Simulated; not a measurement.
# Cu3Pt under changes of volume

One of the cells (12.766 Å³/atom); the others are scaled copies at fixed shape and fractional positions:

```xyz
4
Lattice="3.7100 0.0000 0.0000 0.0000 3.7100 0.0000 0.0000 0.0000 3.7100" Properties=species:S:1:pos:R:3 pbc="T T T"
Pt    0.0000    0.0000    0.0000
Cu    1.8550    1.8550    0.0000
Cu    1.8550    0.0000    1.8550
Cu    0.0000    1.8550    1.8550
```

| Quantity | Value |
| --- | --- |
| Program | unnamed code |
| Functional | PBE |
| Potentials or basis | built-in PAW |
| Cutoff | 420 eV (not typed: the program's choice for these potentials) |
| k mesh | 7 × 7 × 7 |
| Occupations | fermi-dirac, width 0.05 eV |
| Spin | no spin polarisation |

| volume (Å³/atom) | energy over the lowest point (meV/atom) | pressure (GPa) |
| --- | --- | --- |
| 12.000 | 44.16 | 15.9 |
| 12.256 | ? | ? |
| 12.511 | 8.93 | 6.6 |
| 12.766 | 1.55 | 2.7 |
| 13.022 | 0.00 | -0.7 |
| 13.277 | 3.58 | -3.7 |
| 13.532 | 11.71 | -6.4 |

What does the run at 12.256 Å³/atom give?

Energy over the lowest point 22.85 meV/atom; pressure 10.9 GPa.

Worked out: A Birch-Murnaghan fit of order 3 (a polynomial in V^(-2/3)) to the other rows has its minimum at 12.97 Å³/atom with B0 = V·E''(V) = 168 GPa and B' = 5.1. It gives 22.81 meV/atom at 12.256 Å³/atom, against the run's 22.85, and -dE/dV = 10.9 GPa, against 10.9.

Energies are extrapolated to zero smearing.

Timing: 7 timed runs behind this (PBE single point; inputs of 4 atoms) took 1.3 to 2 s of wall time each (median 1.4 s), on 2 threads of Arm Neoverse V1. Launch command: `dft run input.yaml --threads 2 --pin off --max-ram 5120MiB --backend cpu --events-out ev --progress --plain --runs-dir out`. The hosts were shared with other jobs. The program was a development build.
